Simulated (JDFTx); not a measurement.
The system is MnSe.

```xyz
2
Lattice="0.0000 2.7343 2.7343 2.7343 0.0000 2.7343 2.7343 2.7343 0.0000" Properties=species:S:1:pos:R:3 pbc="T T T"
Se    2.7343    2.7343    2.7343
Mn    0.0000    0.0000    0.0000
```

The cell is a database's computed one.

```yaml
Program: JDFTx 1.7.0 (patched build)
Task: relaxation of cell and atoms
Functional: PBE
Dispersion: D3
Potentials_or_basis: PseudoDojo-SR-PBE-0.5-standard
Cutoff: 1306 eV
Density_cutoff: 10449 eV
k_mesh: 5 × 5 × 5
Occupations: fermi-dirac, width 0.05 eV
Spin: collinear spin, ferromagnetic start
Starting_moments: "[0.0, 4.0] μB"
```

At the start: pressure -4.1 GPa; volume 20.44 Å³/atom.

How do energy, volume and symmetry change on relaxing?

Over 7 steps the energy falls by 22.5 meV/atom and the volume is 18.96 Å³/atom (-7.2 %); space group Fm-3m (No. 225, to 0.05 Å); moment 4.55 μB per cell.

The path:
| step | energy change (eV) | largest force (eV/Å) | pressure (GPa) | volume (Å³) |
| --- | --- | --- | --- | --- |
| 1 | 0.0000 | 0.0000 | -4.05 | 40.88 |
| 2 | -0.0180 | 0.0000 | -3.47 | 40.12 |
| 3 | -0.0294 | 0.0000 | 2.91 | 36.36 |
| 4 | -0.0449 | 0.0000 | 0.14 | 37.86 |
| 5 | -0.0449 | 0.0000 | -0.02 | 37.94 |
| 6 | -0.0449 | 0.0000 | 0.00 | 37.93 |
| 7 | -0.0449 | 0.0000 | 0.00 | 37.93 |

Final structure:
```
CELL_PARAMETERS angstrom
0.00000 2.66672 2.66672
2.66672 0.00000 2.66672
2.66672 2.66672 0.00000
ATOMIC_POSITIONS crystal
Se 0.50000 0.50000 0.50000
Mn 0.00000 0.00000 0.00000
```

Caveat: the k mesh is coarse (spacing up to 0.40 Å⁻¹), so the values aren't converged; the plane waves are those of the starting cell, so after so large a change of volume the result is rough; a cell with one magnetic atom can't hold antiferromagnetic order, which such compounds often take; pairwise dispersion overbinds metals, which lowers pressure and volume.

The PBE+D3 cell relaxation behind this (2 atoms in its input) needed 5.6 min on one thread of AMD EPYC 7R13 (Zen 3). Launch command: `jdftx -c 1 -i MnSe.in -o MnSe.out`. The host was shared with other jobs.
